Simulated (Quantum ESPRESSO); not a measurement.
# CuCl2 (P4/mmm) in Quantum ESPRESSO: equation of state

Aim: energy against volume of CuCl2 in PBE, for its equilibrium volume and stiffness.

Program: Quantum ESPRESSO 7.5. These are calculated values, not measurements. Logs are shortened: lines on timing, memory, paths and dates and some standing lists are left out, and cuts for length are marked.

## 1. The structure

It takes space group P4/mmm (No. 123, tetragonal). The conventional cell has a = 4.521 Å, b = 4.521 Å, c = 4.318 Å, α = 90.00°, β = 90.00°, γ = 90.00°. Cu (site symmetry 4/mmm) has 4 Cl at 2.26 Å as nearest neighbours. Cl (site symmetry mmm) has 2 Cu at 2.26 Å as nearest neighbours.

Measurements of this composition are mostly on another form, of space group No. 12.

## 2. Single point, PBE, 27.65 Å³/atom

Input file pw.in:

```
&CONTROL
  calculation = 'scf'
  prefix = 'pwscf'
  outdir = './tmp'
  pseudo_dir = './pseudo'
  tprnfor = .true.
  tstress = .true.
  disk_io = 'nowf'
/
&SYSTEM
  ibrav = 0
  nat = 3
  ntyp = 2
  ecutwfc = 55
  ecutrho = 440
  nbnd = 19
  occupations = 'smearing'
  smearing = 'fd'
  degauss = 0.00367493
/
&ELECTRONS
  conv_thr = 6d-10
  electron_maxstep = 120
  mixing_beta = 0.5
/
ATOMIC_SPECIES
Cu    63.5460 Cu.paw.z_11.ld1.psl.v1.0.0-low.upf
Cl    35.4500 cl_pbe_v1.4.uspp.F.UPF
CELL_PARAMETERS angstrom
   4.4283639832    0.0000000000    0.0000000000
   0.0000000000    4.4283639832    0.0000000000
   0.0000000000    0.0000000000    4.2295706966
ATOMIC_POSITIONS crystal
Cu     0.0000000000    0.0000000000    0.0000000000
Cl     0.0000000000    0.5000000000    0.0000000000
Cl     0.5000000000    0.0000000000    0.0000000000
K_POINTS automatic
6 6 6 0 0 0
```

Potentials or basis: SSSP 1.3 efficiency PBE.

Started as:

```bash
$ OMP_NUM_THREADS=1 pw.x -in pw.in > pw.out
```

pw.out:

```text
This program is part of the open-source Quantum ESPRESSO suite
     for quantum simulation of materials; please cite
         "P. Giannozzi et al., J. Phys.:Condens. Matter 21 395502 (2009);
         "P. Giannozzi et al., J. Phys.:Condens. Matter 29 465901 (2017);
         "P. Giannozzi et al., J. Chem. Phys. 152 154105 (2020);
     in publications or presentations arising from this work. More details at

     file Cu.paw.z_11.ld1.psl.v1.0.0-low.upf: wavefunction(s)  4S 3D renormalized
     Message from routine setup:
     using ibrav=0 with symmetry is DISCOURAGED, use correct ibrav instead

     G-vector sticks info
     --------------------
     sticks:   dense  smooth     PW     G-vecs:    dense   smooth      PW
     Sum        2449    1225    357                87253    30789    4977

     Using Slab Decomposition

     bravais-lattice index     =            0
     lattice parameter (alat)  =       8.3684  a.u.
     unit-cell volume          =     559.7312 (a.u.)^3
     number of atoms/cell      =            3
     number of atomic types    =            2
     number of electrons       =        25.00
     number of Kohn-Sham states=           19
     kinetic-energy cutoff     =      55.0000  Ry
     charge density cutoff     =     440.0000  Ry
     scf convergence threshold =      6.0E-10
     mixing beta               =       0.5000
     number of iterations used =            8  plain     mixing
     Exchange-correlation=  SLA  PW   PBX  PBC
                           (   1   4   3   4   0   0   0)

     celldm(1)=   8.368395  celldm(2)=   0.000000  celldm(3)=   0.000000
     celldm(4)=   0.000000  celldm(5)=   0.000000  celldm(6)=   0.000000

     crystal axes: (cart. coord. in units of alat)
               a(1) = (   1.000000   0.000000   0.000000 )
               a(2) = (   0.000000   1.000000   0.000000 )
               a(3) = (   0.000000   0.000000   0.955109 )

     reciprocal axes: (cart. coord. in units 2 pi/alat)
               b(1) = (  1.000000  0.000000  0.000000 )
               b(2) = (  0.000000  1.000000  0.000000 )
               b(3) = (  0.000000  0.000000  1.047001 )

     PseudoPot. # 1 for Cu read from file:
     Cu.paw.z_11.ld1.psl.v1.0.0-low.upf
     Pseudo is Projector augmented-wave + core cor, Zval = 11.0
     Generated using &quot;atomic&quot; code by A. Dal Corso  v.6.3MaX
     Shape of augmentation charge: PSQ
     Using radial grid of 1199 points,  6 beta functions with:
                l(1) =   0
                l(2) =   0
                l(3) =   1
                l(4) =   1
                l(5) =   2
                l(6) =   2
     Q(r) pseudized with 0 coefficients

     PseudoPot. # 2 for Cl read from file:
     cl_pbe_v1.4.uspp.F.UPF
     Pseudo is Ultrasoft + core correction, Zval =  7.0
     Generated by new atomic code, or converted to UPF format
     Using radial grid of  909 points,  6 beta functions with:
                l(1) =   0
                l(2) =   0
                l(3) =   1
                l(4) =   1
                l(5) =   2
                l(6) =   2
     Q(r) pseudized with  8 coefficients,  rinner =    1.300   1.300   1.300
                                                       1.300   1.300

     atomic species   valence    mass     pseudopotential
     Cu               11.00    63.54600     Cu( 1.00)
     Cl                7.00    35.45000     Cl( 1.00)

     16 Sym. Ops., with inversion, found

   Cartesian axes

     site n.     atom                  positions (alat units)
         1        Cu     tau(   1) = (   0.0000000   0.0000000   0.0000000  )
         2        Cl     tau(   2) = (   0.0000000   0.5000000   0.0000000  )
         3        Cl     tau(   3) = (   0.5000000   0.0000000   0.0000000  )

     number of k points=    40  Fermi-Dirac smearing, width (Ry)=  0.0037
                       cart. coord. in units 2pi/alat
        k(    1) = (   0.0000000   0.0000000   0.0000000), wk =   0.0092593
        k(    2) = (   0.0000000   0.0000000   0.1745001), wk =   0.0185185
        k(    3) = (   0.0000000   0.0000000   0.3490003), wk =   0.0185185
        k(    4) = (   0.0000000   0.0000000  -0.5235004), wk =   0.0092593
        k(    5) = (   0.0000000   0.1666667   0.0000000), wk =   0.0370370
        k(    6) = (   0.0000000   0.1666667   0.1745001), wk =   0.0740741
[... 32 lines left out ...]
        k(   39) = (  -0.5000000  -0.5000000   0.3490003), wk =   0.0185185
        k(   40) = (  -0.5000000  -0.5000000  -0.5235004), wk =   0.0092593

     Dense  grid:    87253 G-vectors     FFT dimensions: (  60,  60,  54)

     Smooth grid:    30789 G-vectors     FFT dimensions: (  40,  40,  40)

     Initial potential from superposition of free atoms

     starting charge      24.9998, renormalised to      25.0000

     negative rho (up, down):  3.069E-02 0.000E+00
     Starting wfcs are   17 randomized atomic wfcs +    2 random wfcs

     Self-consistent Calculation

     iteration #  1     ecut=    55.00 Ry     beta= 0.50
     Davidson diagonalization with overlap
     ethr =  1.00E-02,  avg # of iterations =  6.2

     Threshold (ethr) on eigenvalues was too large:
     Diagonalizing with lowered threshold

     Davidson diagonalization with overlap
     ethr =  9.94E-04,  avg # of iterations =  1.4

     negative rho (up, down):  3.102E-02 0.000E+00
[... 28 lines left out ...]
     total energy              =    -279.74150677 Ry
     estimated scf accuracy    <       0.00025475 Ry

     iteration #  5     ecut=    55.00 Ry     beta= 0.50
     Davidson diagonalization with overlap
     c_bands:  1 eigenvalues not converged
     ethr =  1.02E-06,  avg # of iterations =  3.9

     negative rho (up, down):  2.995E-02 0.000E+00

     total energy              =    -279.74154288 Ry
     estimated scf accuracy    <       0.00002935 Ry
[... 46 lines left out ...]
     iteration # 11     ecut=    55.00 Ry     beta= 0.50
     Davidson diagonalization with overlap
     ethr =  1.65E-11,  avg # of iterations =  1.2

     negative rho (up, down):  2.995E-02 0.000E+00

     End of self-consistent calculation

          k = 0.0000 0.0000 0.0000 (  3839 PWs)   bands (ev):

   -13.8673 -12.5807  -3.0492  -3.0492  -1.2263  -1.1173  -0.8121  -0.7395
    -0.7395  -0.6024   0.1737   0.3406   0.3406   3.9281   7.3299  10.5073
    11.3398  11.8441  12.7603
[... 225 lines left out ...]
   -13.0023 -13.0023  -5.2944  -3.5782  -3.1077  -1.7853  -1.7853  -0.2555
     0.0792   0.5735   0.5735   1.3300   3.1246   5.5824   8.9631   9.8591
     9.8591  11.3043  11.9770

          k =-0.5000-0.5000-0.5235 (  3848 PWs)   bands (ev):

   -12.9927 -12.9927  -5.2729  -3.5763  -3.0905  -1.8549  -1.8549  -0.1941
     0.0895   0.5241   0.5241   1.3355   3.1281   5.1593   8.5949   9.9962
     9.9962  11.6980  12.9299

     the Fermi energy is     1.1480 ev

!    total energy              =    -279.74155032 Ry
     estimated scf accuracy    <          3.6E-10 Ry
     smearing contrib. (-TS)   =      -0.00191938 Ry
     internal energy E=F+TS    =    -279.73963094 Ry

     The total energy is F=E-TS. E is the sum of the following terms:
     one-electron contribution =    -112.15542503 Ry
     hartree contribution      =      73.75042315 Ry
     xc contribution           =     -63.46112684 Ry
     ewald contribution        =     -88.04329998 Ry
     one-center paw contrib.   =     -89.83020223 Ry

     convergence has been achieved in  11 iterations

     negative rho (up, down):  2.995E-02 0.000E+00

     Forces acting on atoms (cartesian axes, Ry/au):

     atom    1 type  1   force =     0.00000000    0.00000000    0.00000000
     atom    2 type  2   force =     0.00000000    0.00000000    0.00000000
     atom    3 type  2   force =     0.00000000    0.00000000    0.00000000

     Total force =     0.000000     Total SCF correction =     0.000000

     Computing stress (Cartesian axis) and pressure

     negative rho (up, down):  2.995E-02 0.000E+00
          total   stress  (Ry/bohr**3)                   (kbar)     P=       27.91
   0.00027528   0.00000000   0.00000000           40.49        0.00        0.00
   0.00000000   0.00027528   0.00000000            0.00       40.49        0.00
   0.00000000   0.00000000   0.00001869            0.00        0.00        2.75

=------------------------------------------------------------------------------=
   JOB DONE.
=------------------------------------------------------------------------------=
```

Run time: 54 s. Hardware: 1 thread of Intel Xeon Platinum 8488C (Sapphire Rapids), shared host; peak memory 0.39 GiB.

What came out:

| Quantity | Value |
| --- | --- |
| Free energy | -3806.0777 eV |
| Pressure | 2.8 GPa |
| Band gap on the k mesh | none (metal or under the smearing width) |

Caveat: this functional lacks dispersion, which binds the layers, so the pressure and a relaxed spacing across them are unreliable; an odd number of electrons without spin polarisation forces a metal; a magnetic or distorted state may lie lower; the run has no spin polarisation; semilocal functionals often make such compounds metallic where correlation or magnetic order opens a gap, which also shifts bond lengths.

## 3. Single point, PBE, 28.24 Å³/atom

pw.in, as its differences from that of step 2:

```diff
@@ -29,5 +29,5 @@
 CELL_PARAMETERS angstrom
-   4.4283639832    0.0000000000    0.0000000000
-   0.0000000000    4.4283639832    0.0000000000
-   0.0000000000    0.0000000000    4.2295706966
+   4.4595506726    0.0000000000    0.0000000000
+   0.0000000000    4.4595506726    0.0000000000
+   0.0000000000    0.0000000000    4.2593573872
 ATOMIC_POSITIONS crystal
```

Potentials or basis: SSSP 1.3 efficiency PBE.

Started as:

```bash
$ OMP_NUM_THREADS=1 pw.x -in pw.in > pw.out
```

It took 58 s on 1 thread of Intel Xeon Platinum 8488C (Sapphire Rapids), shared host; peak memory 0.39 GiB.

The run converged. Its results:

```
Free energy            : -3806.1041 eV
Pressure               : 1.8 GPa
Band gap on the k mesh : none (metal or under the smearing width)
```

Caveat: this functional lacks dispersion, which binds the layers, so the pressure and a relaxed spacing across them are unreliable; an odd number of electrons without spin polarisation forces a metal; a magnetic or distorted state may lie lower; the run has no spin polarisation; semilocal functionals often make such compounds metallic where correlation or magnetic order opens a gap, which also shifts bond lengths.

## 4. Single point, PBE, 28.82 Å³/atom

pw.in, as its differences from that of step 3:

```diff
@@ -29,5 +29,5 @@
 CELL_PARAMETERS angstrom
-   4.4595506726    0.0000000000    0.0000000000
-   0.0000000000    4.4595506726    0.0000000000
-   0.0000000000    0.0000000000    4.2593573872
+   4.4903071663    0.0000000000    0.0000000000
+   0.0000000000    4.4903071663    0.0000000000
+   0.0000000000    0.0000000000    4.2887331940
 ATOMIC_POSITIONS crystal
```

Started as:

```bash
$ OMP_NUM_THREADS=1 pw.x -in pw.in > pw.out
```

Wall time 64 s (1 thread of Intel Xeon Platinum 8488C (Sapphire Rapids), shared host); peak memory 0.4 GiB.

It converged, with:

```yaml
Free_energy: -3806.1205 eV
Pressure: 1.0 GPa
Band_gap_on_the_k_mesh: none (metal or under the smearing width)
```

Caveat: this functional lacks dispersion, which binds the layers, so the pressure and a relaxed spacing across them are unreliable; an odd number of electrons without spin polarisation forces a metal; a magnetic or distorted state may lie lower; the run has no spin polarisation; semilocal functionals often make such compounds metallic where correlation or magnetic order opens a gap, which also shifts bond lengths.

## 5. Single point, PBE, 29.41 Å³/atom

pw.in, as its differences from that of step 4:

```diff
@@ -29,5 +29,5 @@
 CELL_PARAMETERS angstrom
-   4.4903071663    0.0000000000    0.0000000000
-   0.0000000000    4.4903071663    0.0000000000
-   0.0000000000    0.0000000000    4.2887331940
+   4.5206480000    0.0000000000    0.0000000000
+   0.0000000000    4.5206480000    0.0000000000
+   0.0000000000    0.0000000000    4.3177120000
 ATOMIC_POSITIONS crystal
```

Started as:

```bash
$ OMP_NUM_THREADS=1 pw.x -in pw.in > pw.out
```

It took 69 s on 1 thread of Intel Xeon Platinum 8488C (Sapphire Rapids), shared host; peak memory 0.41 GiB.

The run converged. Its results:

```
Free energy            : -3806.1282 eV
Pressure               : 0.2 GPa
Band gap on the k mesh : none (metal or under the smearing width)
```

Caveat: this functional lacks dispersion, which binds the layers, so the pressure and a relaxed spacing across them are unreliable; an odd number of electrons without spin polarisation forces a metal; a magnetic or distorted state may lie lower; the run has no spin polarisation; semilocal functionals often make such compounds metallic where correlation or magnetic order opens a gap, which also shifts bond lengths.

## 6. Single point, PBE, 30.00 Å³/atom

pw.in, as its differences from that of step 5:

```diff
@@ -29,5 +29,5 @@
 CELL_PARAMETERS angstrom
-   4.5206480000    0.0000000000    0.0000000000
-   0.0000000000    4.5206480000    0.0000000000
-   0.0000000000    0.0000000000    4.3177120000
+   4.5505869387    0.0000000000    0.0000000000
+   0.0000000000    4.5505869387    0.0000000000
+   0.0000000000    0.0000000000    4.3463069525
 ATOMIC_POSITIONS crystal
```

Potentials or basis: SSSP 1.3 efficiency PBE.

Started as:

```bash
$ OMP_NUM_THREADS=1 pw.x -in pw.in > pw.out
```

It took 69 s on 1 thread of Intel Xeon Platinum 8488C (Sapphire Rapids), shared host; peak memory 0.42 GiB.

The run converged. Its results:

- Free energy: -3806.1280 eV
- Pressure: -0.4 GPa
- Band gap on the k mesh: none (metal or under the smearing width)

Caveat: this functional lacks dispersion, which binds the layers, so the pressure and a relaxed spacing across them are unreliable; an odd number of electrons without spin polarisation forces a metal; a magnetic or distorted state may lie lower; the run has no spin polarisation; semilocal functionals often make such compounds metallic where correlation or magnetic order opens a gap, which also shifts bond lengths.

## 7. Single point, PBE, 30.59 Å³/atom

pw.in, as its differences from that of step 6:

```diff
@@ -29,5 +29,5 @@
 CELL_PARAMETERS angstrom
-   4.5505869387    0.0000000000    0.0000000000
-   0.0000000000    4.5505869387    0.0000000000
-   0.0000000000    0.0000000000    4.3463069525
+   4.5801370326    0.0000000000    0.0000000000
+   0.0000000000    4.5801370326    0.0000000000
+   0.0000000000    0.0000000000    4.3745305158
 ATOMIC_POSITIONS crystal
```

Started as:

```bash
$ OMP_NUM_THREADS=1 pw.x -in pw.in > pw.out
```

Run time: 67 s. Hardware: 1 thread of Intel Xeon Platinum 8488C (Sapphire Rapids), shared host; peak memory 0.43 GiB.

Results (log left out):

| Quantity | Value |
| --- | --- |
| Free energy | -3806.1209 eV |
| Pressure | -1.0 GPa |
| Band gap on the k mesh | none (metal or under the smearing width) |

Caveat: this functional lacks dispersion, which binds the layers, so the pressure and a relaxed spacing across them are unreliable; an odd number of electrons without spin polarisation forces a metal; a magnetic or distorted state may lie lower; the run has no spin polarisation; semilocal functionals often make such compounds metallic where correlation or magnetic order opens a gap, which also shifts bond lengths.

## 8. Single point, PBE, 31.18 Å³/atom

pw.in, as its differences from that of step 7:

```diff
@@ -29,5 +29,5 @@
 CELL_PARAMETERS angstrom
-   4.5801370326    0.0000000000    0.0000000000
-   0.0000000000    4.5801370326    0.0000000000
-   0.0000000000    0.0000000000    4.3745305158
+   4.6093106665    0.0000000000    0.0000000000
+   0.0000000000    4.6093106665    0.0000000000
+   0.0000000000    0.0000000000    4.4023945187
 ATOMIC_POSITIONS crystal
```

Started as:

```bash
$ OMP_NUM_THREADS=1 pw.x -in pw.in > pw.out
```

It took 64 s on 1 thread of Intel Xeon Platinum 8488C (Sapphire Rapids), shared host; peak memory 0.43 GiB.

The run converged. Its results:

| Item | Value |
| --- | --- |
| Free energy | -3806.1075 eV |
| Pressure | -1.5 GPa |
| Band gap on the k mesh | none (metal or under the smearing width) |

Caveat: this functional lacks dispersion, which binds the layers, so the pressure and a relaxed spacing across them are unreliable; an odd number of electrons without spin polarisation forces a metal; a magnetic or distorted state may lie lower; the run has no spin polarisation; semilocal functionals often make such compounds metallic where correlation or magnetic order opens a gap, which also shifts bond lengths.

## 9. Equation of state, PBE

Potentials or basis: SSSP 1.3 efficiency PBE.

This step only gathers the single runs of the series.

What came out:

```yaml
Equilibrium_volume: 29.69 Å³/atom
Bulk_modulus_at_fixed_shape_and_positions: 34 GPa
Pressure_derivative_of_the_bulk_modulus: 4.9
```

Energy against volume, from the lowest point:
| volume (Å³/atom) | energy (meV/atom) |
| --- | --- |
| 27.648 | 16.85 |
| 28.236 | 8.05 |
| 28.824 | 2.56 |
| 29.413 | 0.00 |
| 30.001 | 0.06 |
| 30.589 | 2.44 |
| 31.177 | 6.89 |

Caveat: the cell was scaled at fixed shape and fractional positions, which overstates the stiffness of a crystal with free parameters, most of all of layers and chains; this functional lacks dispersion, which binds the layers, so the pressure and a relaxed spacing across them are unreliable; the run has no spin polarisation.
